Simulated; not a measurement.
MoPt: the effect of functional

MoPt:

```
Pt Mo
1.0
     2.80254    0.00000    0.00000
    -1.40127    2.42707    0.00000
     0.00000    0.00000    4.49670
Pt Mo
1 1
Direct
  0.33333 0.66667 0.50000
  0.66667 0.33333 0.00000
```

The cell comes from a database or a generator and needn't be the stable form of this composition.

The cell isn't the ideal one: volume scaled by 0.98.

Alike in all runs:

* Program: an electronic-structure code
* Task: single point
* Potentials or basis: built-in PAW
* k mesh: 11 × 11 × 6
* Occupations: fermi-dirac, width 0.05 eV
* Spin: no spin polarisation

| functional | cutoff | pressure (GPa) |
| --- | --- | --- |
| LDA | 420 eV (not typed: the program's choice for these potentials) | ? |
| PBEsol | 420 eV (not typed: the program's choice for these potentials) | -5.8 |
| r2SCAN | 500 eV (not typed: the program's choice for these potentials) | -1.2 |

**Question.** What does the run with functional LDA give?

**Answer.** Pressure -10.8 GPa.

Caveats: the PAW data sets come from PBE, with cores solved anew for the run's functional, which leaves a small shift of forces and pressure.

Runs at the PBE level aren't shown here.

Wall times with 2 atoms in the input: PBEsol single point, 2.5 s; LDA single point, 3 s; r2SCAN single point, 4.1 s. They ran on 2 threads of Intel Xeon at 2.7 GHz. The times give a sense of scale, and aren't a controlled comparison. The hosts were shared, and the program was a development build.
